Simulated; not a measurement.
Al5C3N: ²⁷Al NMR of the central transition

Cell: a Materials Project structure (computed, not necessarily an observed phase).

```yaml
crystal:
  lattice:
    - [3.30871, 0.00000, 0.00000]
    - [-1.65436, 2.86543, 0.00000]
    - [0.00000, 0.00000, 21.82762]
  atoms:
    - { symbol: Al, position: [0.00000, 0.00000, 0.65904] }
    - { symbol: Al, position: [0.33333, 0.66667, 0.04470] }
    - { symbol: Al, position: [0.33333, 0.66667, 0.26237] }
    - { symbol: Al, position: [0.66667, 0.33333, 0.95281] }
    - { symbol: Al, position: [0.66667, 0.33333, 0.54470] }
    - { symbol: Al, position: [0.00000, 0.00000, 0.84752] }
    - { symbol: Al, position: [0.00000, 0.00000, 0.15904] }
    - { symbol: Al, position: [0.33333, 0.66667, 0.45281] }
    - { symbol: Al, position: [0.66667, 0.33333, 0.76237] }
    - { symbol: Al, position: [0.00000, 0.00000, 0.34752] }
    - { symbol: C, position: [0.00000, 0.00000, 0.24886] }
    - { symbol: C, position: [0.33333, 0.66667, 0.36577] }
    - { symbol: C, position: [0.00000, 0.00000, 0.74886] }
    - { symbol: C, position: [0.00000, 0.00000, 0.50227] }
    - { symbol: C, position: [0.66667, 0.33333, 0.86577] }
    - { symbol: C, position: [0.00000, 0.00000, 0.00227] }
    - { symbol: N, position: [0.33333, 0.66667, 0.12966] }
    - { symbol: N, position: [0.66667, 0.33333, 0.62966] }
```

Atoms are numbered from 1 in the order listed; like atoms form one site, named after its first atom.

Level of theory: DFT, PBE, plane waves and PAW, scalar-relativistic, 420 eV cutoff, Γ-centred 10×10×2 k-points, Fermi–Dirac smearing 0.02 eV.

²⁷Al has I = 5/2 and Q = 146.6 mb (Pyykkö 2018); at 23.5 T its Larmor frequency is ν₀ = 260.9 MHz. Only the quadrupole interaction is simulated: positions count from each site's isotropic chemical shift, and J coupling is left out, as are shift anisotropy and dipolar coupling, which fast spinning averages.

The Al sites: Al1 (atoms 1, 7; 1 C at 1.96 Å, 3 N at 2.02 Å); Al2 (atoms 2, 5; 1 N at 1.85 Å, 3 C at 2.12 Å); Al3 (atoms 3, 9; 4 C at 1.93–2.26 Å; also 1 N at 2.90 Å); Al4 (atoms 4, 8; 4 C at 1.90–2.19 Å); Al6 (atoms 6, 10; 4 C at 1.95–2.15 Å).

Fitted components of the simulated spectrum:

```csv
component,|C_Q| (MHz),η
A,7.58,0.00
B,11.6,0.00
C,14.6,0.00
D,16.3,0.00
E,22.5,0.00
```

Q: Which site most likely gives which component?

A: By the calculation, A is Al1, B is Al2, C is Al6, D is Al4, E is Al3. An axis of threefold or higher order runs through Al1, Al2, Al6, Al4 and Al3, so V_zz lies along it and η is zero.

Hardware: 1 thread of Arm Neoverse V1 (aarch64; 8 cores open to the job, memory cap 2.5 GiB, no GPU), a shared host with a load of 0.5 a core. Wall time 36 s, CPU time 36 s, peak memory 0.48 GiB.
